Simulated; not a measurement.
The system is LaAg.

```
La Ag
1.0
     3.76000    0.00000    0.00000
     0.00000    3.76000    0.00000
     0.00000    0.00000    3.76000
La Ag
1 1
Direct
  0.50000 0.50000 0.50000
  0.00000 0.00000 0.00000
```

A run of the program on this cell left the log below. Logs are shortened: lines on timing, memory, paths and dates and some standing lists are left out, and cuts for length are marked.

```text
Warning: RAYON_NUM_THREADS=2 ignored (pool sized by the plan → 2); use --threads N
Engine: dft, aarch64-unknown-linux-gnu
Pseudopotentials: kind: paw
Pseudopotential: La, paw, valence charge 11, recommended cutoff 420 eV (normal), La.paw
Pseudopotential: Ag, paw, valence charge 19, recommended cutoff 420 eV (normal), Ag.paw
Functional definition: PBEsol
  exchange = pbesol_x
  correlation = pbesol_c
Crystal: 2 atoms, lattice volume = 53.157 Å³
Basis set: ecut = 420 eV, 1021 PW (Γ), exchange–correlation on 54×54×54 points (8 copies of the dense FFT grid, shifted against one another)
Bands: 19, of which v1, the nominal top of the filled ones, is band 15 counted from 1 (14 counted from 0)
Symmetry: 48 space group operations
Space group: Pm-3m (ITA 221), of the structure as read, at distance tolerance 3.8e-5 Å
k-points: 20 of 343
Non-local potential: La, projectors of the file, l = 0: 3, l = 1: 2, l = 2: 2, l = 3: 3
Non-local potential: Ag, projectors of the file, l = 0: 3, l = 1: 2, l = 2: 2, l = 3: 1
PAW form: soft (Blöchl's): semilocal exchange-correlation on the pseudo side does not see the compensation charge
PAW frozen core: La, regenerated for the run's functional, and the local potential with it (the file was generated under x = pbe(κ = 0.804, μ = 0.2195149727645171), c = pbe(β = 0.06672455060314922))
PAW frozen core: Ag, regenerated for the run's functional, and the local potential with it (the file was generated under x = pbe(κ = 0.804, μ = 0.2195149727645171), c = pbe(β = 0.06672455060314922))
PAW one-centre angular grid: La, 590 points (default); XC on 64 Gauss nodes
PAW one-centre angular grid: Ag, 590 points (default); XC on 64 Gauss nodes
Initial density: superposition of atomic densities (neutral atoms: chi_scale 0, normalization atom), corrected by the library's trained network
Initial wavefunctions: pseudopotential atomic-orbital guess
Functional: x = pbesol(κ = 0.804, μ = 0.12345679012345678), c = pbesol(β = 0.046)
SCF iter   1: F=—  HF=-13683.972067 eV  |F-HF|=—  |Δ(HF+E_count)|=         —  Δρ=5.63e-3  dr2=1.60e-2  ethr=1.77e-3  ⟨swp⟩=3.4  Hψ=1442  notcnv=0
preconditioner: auto → Kerker (q_TF=auto, 2.480 Å⁻¹)  [metal: Δε(μ)=0.099 eV  Ē_g=8.863 eV  σ=0.050 eV  W_gap=0.46  n_scr=18 (ndim 8)  ℏωp=22.8 eV  f_vac=0.000  D(μ)=2.39/eV (n_scr^D=18)]
SCF iter   2: F=—  HF=-13683.968412 eV  |F-HF|=—  |Δ(HF+E_count)|=   3.66e-3  Δρ=1.62e-3  dr2=1.20e-3  ethr=5.32e-5  ⟨swp⟩=2.0  Hψ=815  notcnv=0
SCF iter   3: F=—  HF=-13683.968197 eV  |F-HF|=—  |Δ(HF+E_count)|=   2.15e-4  Δρ=9.49e-4  dr2=4.71e-4  ethr=4.00e-6  ⟨swp⟩=1.4  Hψ=403  notcnv=0
[... 70 lines left out ...]
Harris-Foulkes:  -13683.015488 eV  (|F-HF|=1.82e-12)
Internal energy: -13682.996638 eV  (E = F + TS)
E sigma→0 (E₀):  -13683.006063 eV
Entropy (-TS):   -0.018849 eV (-9.425 meV/atom)
Fermi energy:    18.825726 eV
--- Per-component energies (eV) ---
  E_band       = -192.973655
  E_kinetic    = 733.618275
  E_local      = -2782.749113  (includes V_loc(G=0)·N_el)
  E_nonlocal   = 177.179820
  E_hartree    = 1271.707746
  E_xc         = -328.397698
  E_vxc        = -390.080597  (∫ρ·V_xc dr)
  E_paw        = -9162.063161  (= ΣΔE_a)
  E_vpaw       = -474.357824  (= ΣTr[D̂ρ^β])
  E_aug_tail   = 0.000278  (compensation charges beyond the density's cutoff)
  E_ewald      = -3592.785033
  E_core_change = 0.492249  (= ΣΔE_core)
  E_smearing   = -0.018849  (= −TS)
  E_closure    = -0.000000  (closes the sum)
  Σ components = -13683.015488   (vs F -13683.015488, Δ=0.00e0)
--- Forces (eV/Å), atoms counted from 1 ---
  atom   1  La    -0.00000000    -0.00000000    -0.00000000
  atom   2  Ag     0.00000000     0.00000000     0.00000000
  max |Σ_I F_I| component: 1.84e-30 eV/Å
--- Stress (GPa, compression-positive) ---
       29.981498      -0.000000      -0.000000
       -0.000000      29.981498      -0.000000
       -0.000000      -0.000000      29.981498
  P = ⅓ Tr σ = 29.9815 GPa (299.815 kbar)
--- Band table (eV; the first three rows and the last of 20) ---
  k-point 0: bands = ["-74.4775", "-37.9663", "-37.9663", "-37.9663", "-13.8164", "3.1494", "3.1494", "3.1494", "11.8535", "11.8535", "12.8884", "13.1026", "13.1026", "13.1026", "18.9853", "18.9853", "21.0328", "21.0328", "21.0328"]
  k-point 1: bands = ["-74.4774", "-37.9685", "-37.9661", "-37.9661", "-13.7760", "2.7153", "3.1677", "3.1677", "11.9294", "12.1266", "13.1173", "13.1212", "13.1212", "13.4194", "18.8241", "19.2959", "20.9168", "21.0385", "21.0428"]
  k-point 2: bands = ["-74.4772", "-37.9735", "-37.9657", "-37.9657", "-13.6831", "1.8738", "3.2088", "3.2088", "12.1118", "12.7292", "13.1506", "13.1787", "13.1787", "14.5886", "18.4535", "19.4669", "20.6660", "20.7832", "20.7832"]
  k-point 19: bands = ["-74.4763", "-37.9752", "-37.9751", "-37.9751", "-13.2435", "1.8368", "1.8368", "1.8502", "13.0591", "13.2858", "13.2858", "13.6369", "13.6369", "15.9993", "16.4626", "16.4626", "19.4855", "21.1737", "21.1737"]
--- Relaxed structure (5 steps of the walk, 5 accepted, 1 SCFs on fresh bases) ---
  F+E_penalty+E_count = -13683.01548766 eV   max|allowed force component| = 2.367e-30 eV/Å   (the final SCF, on the basis selected at the relaxed cell)
  cell:  # Å, volume = 39.7331 Å³
    - [3.4123282408041065, -9.830267424476526e-35, -2.4314865547888853e-33]
    - [-6.11883992748028e-34, 3.4123282408041065, 0.0]
    - [-2.4314865547888853e-33, 0.0, 3.4123282408041065]
  atoms:
    - { symbol: La, position: [0.49999999999999994, 0.49999999999999994, 0.49999999999999994] }
    - { symbol: Ag, position: [-1.280538526851973e-34, 2.561077053707598e-35, -8.536923512343121e-36] }
```

Question: What input gives this log?

Answer: Relaxation of cell and atoms with PBEsol, no spin polarisation. The files as run (others can give the same):

input.yaml
```yaml
crystal:
  lattice:
    - [3.76, 0.0, 0.0]
    - [0.0, 3.76, 0.0]
    - [0.0, 0.0, 3.76]
  atoms:
    - { symbol: La, position: [0.5, 0.5, 0.5] }
    - { symbol: Ag, position: [0.0, 0.0, 0.0] }
hamiltonian:
  xc: pbesol
  pseudopotentials: { kind: paw }
kpoints:
  mp_grid: { grid: [7, 7, 7] }
scf:
  occupations: { method: fermi_dirac, width: 0.05 }
output:
  forces: true
  stress: true
  eigenvalues: true
relax:
  f_tol: 0.01
  max_steps: 40
  cell: { stress_tol: 0.05, p_target: 30.0 }
```

Potentials or basis: built-in PAW.
Run with:
```bash
$ dft run input.yaml --threads 2 --pin off --max-ram 5632MiB --backend cpu --events-out ev --progress --plain --runs-dir out
```

Caveat: the volume moved by over 15 %; the plane-wave basis is chosen anew once the cell has moved, so the energies of steps on either side of that aren't comparable; the PAW data sets come from PBE, with cores solved anew for the run's functional, which leaves a small shift of forces and pressure.

Run time: the PBEsol cell relaxation behind this (2 atoms in its input) took 5.6 s of wall time on 2 threads of Arm Neoverse V1, with a peak memory of 0.33 GiB. The host was shared, so the time is rough. The program was a development build.
